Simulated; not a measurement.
# TiRh (Pm-3m): relaxation of cell and atoms with RPBE+D4

Aim: the relaxation of cell and atoms of TiRh with RPBE+D4.

Program: an electronic-structure code. These are calculated values, not measurements. Logs are shortened: lines on timing, memory, paths and dates and some standing lists are left out, and cuts for length are marked.

### Step 1. Starting point

Symmetry: Pm-3m, No. 221, cubic system. The conventional cell has a = 3.115 Å, b = 3.115 Å, c = 3.115 Å, α = 90.00°, β = 90.00°, γ = 90.00°. Rh (site symmetry m-3m) has 8 Ti at 2.70 Å as nearest neighbours. Around Ti (site symmetry m-3m) lie 8 Rh at 2.70 Å.

The cell comes from a database or a generator and needn't be the stable form of this composition.

### Step 2. Relaxation of cell and atoms, RPBE+D4

Input file input.yaml:

```yaml
crystal:
  lattice:
    - [3.115202, 0.0, 0.0]
    - [0.0, 3.115202, 0.0]
    - [0.0, 0.0, 3.115202]
  atoms:
    - { symbol: Rh, position: [0.0, 0.0, 0.0] }
    - { symbol: Ti, position: [0.5, 0.5, 0.5] }
hamiltonian:
  xc: rpbe
  pseudopotentials: { kind: paw }
  dispersion: d4
kpoints:
  mp_grid: { grid: [9, 9, 9] }
scf:
  occupations: { method: fermi_dirac, width: 0.05 }
output:
  forces: true
  stress: true
  eigenvalues: true
  write_density: true
  write_potential: true
  elf: true
  volumetric_format: npy
relax:
  f_tol: 0.01
  max_steps: 40
  cell: { stress_tol: 0.05 }
```

Potentials or basis: built-in PAW.

On the command line:

```
> dft run input.yaml --threads 2 --pin off --max-ram 5632MiB --backend cpu --events-out ev --progress --plain --runs-dir out
```

What it wrote:

```text
Warning: RAYON_NUM_THREADS=2 ignored (pool sized by the plan → 2); use --threads N
Engine: dft, aarch64-unknown-linux-gnu
Pseudopotentials: kind: paw
Pseudopotential: Rh, paw, valence charge 17, recommended cutoff 420 eV (normal), Rh.paw
Pseudopotential: Ti, paw, valence charge 12, recommended cutoff 420 eV (normal), Ti.paw
Functional definition: RPBE
  parameter kappa = 0.804
  parameter beta = 0.06672455060314922
  exchange = rpbe_x(kappa = kappa, mu = beta*pi^2/3)
  correlation = pbe_c(beta = beta)
Crystal: 2 atoms, lattice volume = 30.231 Å³
Basis set: ecut = 420 eV, 619 PW (Γ), exchange–correlation on 48×48×48 points (8 copies of the dense FFT grid, shifted against one another)
Bands: 19, of which v1, the nominal top of the filled ones, is band 15 counted from 1 (14 counted from 0)
Symmetry: 48 space group operations
Space group: Pm-3m (ITA 221), of the structure as read, at distance tolerance 3.1e-5 Å
k-points: 35 of 729
Non-local potential: Rh, projectors of the file, l = 0: 3, l = 1: 2, l = 2: 2, l = 3: 1
Non-local potential: Ti, projectors of the file, l = 0: 3, l = 1: 2, l = 2: 3, l = 3: 1
PAW form: soft (Blöchl's): semilocal exchange-correlation on the pseudo side does not see the compensation charge
PAW frozen core: Rh, regenerated for the run's functional, and the local potential with it (the file was generated under x = pbe(κ = 0.804, μ = 0.2195149727645171), c = pbe(β = 0.06672455060314922))
PAW frozen core: Ti, regenerated for the run's functional, and the local potential with it (the file was generated under x = pbe(κ = 0.804, μ = 0.2195149727645171), c = pbe(β = 0.06672455060314922))
PAW one-centre angular grid: Rh, 590 points (default); XC on 64 Gauss nodes
PAW one-centre angular grid: Ti, 590 points (default); XC on 64 Gauss nodes
Initial density: superposition of atomic densities (neutral atoms: chi_scale 0, normalization atom), corrected by the library's trained network
Initial wavefunctions: pseudopotential atomic-orbital guess
Functional: x = rpbe, c = pbe(β = 0.06672455060314922)
SCF iter   1: F=—  HF=-8917.618063 eV  |F-HF|=—  |Δ(HF+E_count)|=         —  Δρ=4.63e-3  dr2=7.58e-3  ethr=1.77e-3  ⟨swp⟩=4.1  Hψ=2613  notcnv=0
preconditioner: auto → none  [metal: Δε(μ)=0.002 eV  Ē_g=4.567 eV  σ=0.050 eV  W_gap=0.01  n_scr=6 (ndim 8)  ℏωp=24.4 eV  f_vac=0.000  D(μ)=3.72/eV (n_scr^D=56)  sad-step TF]
SCF iter   2: F=—  HF=-8917.618272 eV  |F-HF|=—  |Δ(HF+E_count)|=   2.09e-4  Δρ=2.95e-3  dr2=3.93e-3  ethr=2.61e-5  ⟨swp⟩=1.1  Hψ=948  notcnv=0
SCF iter   3: F=—  HF=-8917.618058 eV  |F-HF|=—  |Δ(HF+E_count)|=   2.14e-4  Δρ=7.82e-4  dr2=2.68e-4  ethr=1.36e-5  ⟨swp⟩=1.0  Hψ=666  notcnv=0
SCF iter   4: F=—  HF=-8917.618031 eV  |F-HF|=—  |Δ(HF+E_count)|=   2.71e-5  Δρ=2.17e-4  dr2=5.71e-6  ethr=9.24e-7  ⟨swp⟩=2.1  Hψ=813  notcnv=0
SCF iter   5: F=—  HF=-8917.618042 eV  |F-HF|=—  |Δ(HF+E_count)|=   1.08e-5  Δρ=2.38e-5  dr2=6.45e-8  ethr=1.97e-8  ⟨swp⟩=2.0  Hψ=889  notcnv=0
SCF iter   6: F=-8917.618042 eV  HF=-8917.618042 eV  |F-HF|=6.15e-10  |Δ(HF+E_count)|=   1.20e-9  Δρ=2.53e-6  dr2=1.10e-9  ethr=2.23e-10  ⟨swp⟩=4.8  Hψ=3766  notcnv=0
[... 50 lines left out ...]
SCF iter   5: F=-8917.638007 eV  HF=-8917.638007 eV  |F-HF|=3.64e-12  |Δ(HF+E_count)|=  6.33e-10  Δρ=1.41e-7  dr2=4.12e-12  ethr=1.24e-12  ⟨swp⟩=3.0  Hψ=1230  notcnv=0
SCF iter   6: F=-8917.638007 eV  HF=-8917.638007 eV  |F-HF|=3.64e-12  |Δ(HF+E_count)|=  3.64e-12  Δρ=1.69e-8  dr2=2.58e-14  ethr=1.00e-12  ⟨swp⟩=3.6  Hψ=2523  notcnv=0
SCF 5 converged in 6 iterations: F = -8917.638007 eV  dr2 = 2.58e-14
relax step   5: F+E_penalty+E_count = -8917.63800676 eV  Δ(F+E_penalty+E_count) = +5.463e-4 eV  max|allowed force component| = 2.432e-30 eV/Å  Δτ_max = 0.0000 Å  P = +0.017 GPa  Ω = 29.228 Å³  stress off target by 1.69e-2 GPa  SCF on the basis re-selected at this cell (its energy is not comparable with the rows above)  (6 SCF iters)
basis re-selected at this cell: Δ(F+E_penalty+E_count) = +5.463e-4 eV, ΔP = +0.019 GPa vs the last step (what re-selecting the basis moved, of the pressure what is left beyond the Pulay correction that the steps carried, after the strain that the cell walked since its last selection, with what the two solves' SCF thresholds leave and, on support functions, any second-order correction that the steps lacked; it is no measure of the basis error at this ecutwfc). This SCF's stress stands 1.69e-2 GPa from its target on what of the cell is left free (relax.cell.stress_tol is 5.00e-2 GPa) and its largest allowed force component is 2.43e-30 eV/Å (relax.f_tol is 1.00e-2 eV/Å): within both
SCF converged after 6 iterations
Free energy (F): -8917.638007 eV
Harris-Foulkes:  -8917.638007 eV  (|F-HF|=3.64e-12)
Internal energy: -8917.609039 eV  (E = F + TS)
E sigma→0 (E₀):  -8917.623523 eV
Entropy (-TS):   -0.028967 eV (-14.484 meV/atom)
Fermi energy:    19.251739 eV
--- Per-component energies (eV) ---
  E_band       = -243.139869
  E_kinetic    = 848.293606
  E_local      = -2432.463079  (includes V_loc(G=0)·N_el)
  E_nonlocal   = 359.829065
  E_hartree    = 912.195238
  E_xc         = -321.334205
  E_vxc        = -402.549357  (∫ρ·V_xc dr)
  E_paw        = -4645.843567  (= ΣΔE_a)
  E_vpaw       = -440.641620  (= ΣTr[D̂ρ^β])
  E_aug_tail   = 0.001042  (compensation charges beyond the density's cutoff)
  E_ewald      = -3636.294556
  E_disp       = -1.836202  (pairwise vdW)
  E_core_change = -0.156381  (= ΣΔE_core)
  E_smearing   = -0.028967  (= −TS)
  E_closure    = 0.000000  (closes the sum)
  Σ components = -8917.638007   (vs F -8917.638007, Δ=0.00e0)
--- Forces (eV/Å), atoms counted from 1 ---
  atom   1  Rh     0.00000000    -0.00000000     0.00000000
  atom   2  Ti     0.00000000    -0.00000000     0.00000000
  max |Σ_I F_I| component: 5.65e-30 eV/Å
--- Stress (GPa, compression-positive) ---
        0.016928      -0.000000       0.000000
       -0.000000       0.016928      -0.000000
        0.000000      -0.000000       0.016928
  P = ⅓ Tr σ = 0.0169 GPa (0.169 kbar)
--- Band table (eV; the first three rows and the last of 35) ---
  k-point 0: bands = ["-59.7610", "-38.4527", "-27.6310", "-27.6310", "-27.6310", "-14.5262", "-14.5262", "-14.5262", "11.5833", "13.8319", "13.8319", "16.7749", "16.7749", "16.7749", "20.0179", "20.0179", "21.7398", "21.7398", "21.7398"]
  k-point 1: bands = ["-59.7602", "-38.4508", "-27.6411", "-27.6297", "-27.6297", "-14.5535", "-14.5257", "-14.5257", "11.8296", "13.9406", "13.9979", "16.7338", "16.7338", "16.8396", "19.8252", "20.0867", "21.3718", "21.3718", "21.6368"]
  k-point 2: bands = ["-59.7583", "-38.4459", "-27.6669", "-27.6264", "-27.6264", "-14.6223", "-14.5243", "-14.5243", "12.5179", "14.2484", "14.4422", "16.6360", "16.6360", "17.0160", "19.3079", "20.2360", "20.6206", "20.6206", "21.3644"]
  k-point 34: bands = ["-59.7426", "-38.3941", "-27.7051", "-27.7046", "-27.7046", "-14.7043", "-14.7043", "-14.7022", "14.9558", "15.0695", "15.0695", "17.1507", "17.1507", "17.2616", "18.6331", "18.6331", "21.6236", "21.6236", "26.6521"]
--- Relaxed structure (4 steps of the walk, 4 accepted, 1 SCFs on fresh bases) ---
  F+E_penalty+E_count = -8917.63800676 eV   max|allowed force component| = 2.432e-30 eV/Å   (the final SCF, on the basis selected at the relaxed cell)
  cell:  # Å, volume = 29.2280 Å³
    - [3.0803472557648837, 4.092601131822875e-34, 3.25000678115346e-34]
    - [4.092601131822875e-34, 3.0803472557648837, 6.419766481290786e-35]
    - [6.82100188637146e-35, 6.419766481290786e-35, 3.0803472557648837]
  atoms:
    - { symbol: Rh, position: [7.083953875039466e-36, -9.659937102323482e-37, 1.287991613643326e-36] }
    - { symbol: Ti, position: [0.5, 0.5, 0.5] }
```

v_z.tsv:

```text
# z_ang	v_es[eV]	v_tot[eV]
# format = dft-planar-average/11
# xc	rpbe
# density_cutoff_ev	1680
# datasets	Rh=:simpson_from_first_knot:soft:shift=344815	Ti=:simpson_from_first_knot:soft:shift=484770
# lattice	3.080347256	0.000000000	0.000000000
# lattice	0.000000000	3.080347256	0.000000000
# lattice	0.000000000	0.000000000	3.080347256
# sites	2
# site	45	0.000000000	-0.000000000	0.000000000
# site	22	1.540173628	1.540173628	1.540173628
0.000000	2.017493e0	-1.231381e1
0.128348	2.486829e0	-1.173012e1
0.256696	3.828490e0	-1.007477e1
0.385043	5.836497e0	-7.537089e0
0.513391	8.170651e0	-4.515116e0
0.641739	1.022293e1	-1.854115e0
[... 16 lines left out ...]
2.823652	3.828490e0	-1.007477e1
2.951999	2.486829e0	-1.173012e1
```

It took 5.7 s on 2 threads of Arm Neoverse V1, shared host; peak memory 0.32 GiB.

What came out:

- Free energy: -8917.6380 eV
- Relaxed volume: 14.61 Å³/atom
- Relaxed cell: a = 3.080 Å, b = 3.080 Å, c = 3.080 Å, α = 90.00°, β = 90.00°, γ = 90.00°
- Space group after relaxing (to 0.05 Å): Pm-3m (No. 221)
- Energy gained by relaxing: 10.0 meV/atom
- Ionic steps: 5
- Pressure after relaxing: 0.0 GPa
- Band gap on the k mesh: none (metal or under the smearing width)

Step by step:
| step | energy change (eV) | largest force (eV/Å) | volume (Å³) |
| --- | --- | --- | --- |
| 1 | 0.0000 | 0.0000 | 30.23 |
| 2 | -0.0051 | 0.0000 | 28.38 |
| 3 | -0.0204 | 0.0000 | 29.28 |
| 4 | -0.0205 | 0.0000 | 29.23 |
| 5 | -0.0200 | 0.0000 | 29.23 |

Final structure:
```
CELL_PARAMETERS angstrom
3.08035 0.00000 0.00000
0.00000 3.08035 0.00000
0.00000 0.00000 3.08035
ATOMIC_POSITIONS crystal
Rh 0.00000 0.00000 0.00000
Ti 0.50000 0.50000 0.50000
```

Caveat: the plane-wave basis is chosen anew once the cell has moved, so the energies of steps on either side of that aren't comparable; pairwise dispersion overbinds metals, which lowers pressure and volume; the PAW data sets come from PBE, with cores solved anew for the run's functional, which leaves a small shift of forces and pressure.
